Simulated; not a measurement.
GaN: the effect of functional

Crystal: GaN.

```
CELL_PARAMETERS angstrom
0.00000 2.12090 2.12090
2.12090 0.00000 2.12090
2.12090 2.12090 0.00000
ATOMIC_POSITIONS crystal
Ga 0.00000 0.00000 0.00000
N 0.50000 0.50000 0.50000
```

Measurements of this composition are mostly on another form, of space group No. 186.

The cell isn't the ideal one: volume scaled by 0.98.

Alike in all runs:

| Property | Result |
| --- | --- |
| Program | unnamed code |
| Task | single point |
| Potentials or basis | all-electron LAPW, scalar-relativistic |
| Basis error allowed | 0.001 eV/atom |
| k mesh | 11 × 11 × 11 |
| Occupations | fermi-dirac, width 0.05 eV |
| Spin | no spin polarisation |

```tsv
functional	cutoff	gap on the mesh (eV)	pressure (GPa)
LDA	353 eV (chosen from the basis error)	0.46	-9.6
PBEsol	352 eV (chosen from the basis error)	0.60	-3.5
r2SCAN	352 eV (chosen from the basis error)	?	?
```

Task: What does the run with functional r2SCAN give?

Result: gap on the mesh 1.20 eV; pressure -3.9 GPa.

Caveats: an odd mesh through Γ misses points on the zone boundary, where band edges often lie.

Runs at the PBE level aren't shown here.

Wall times with 2 atoms in the input: LDA single point, 10 s; PBEsol single point, 10 s; r2SCAN single point, 13 s. They ran on one thread of Arm Neoverse V1. This isn't a like-for-like benchmark. The hosts were shared with other jobs. The program was a development build.
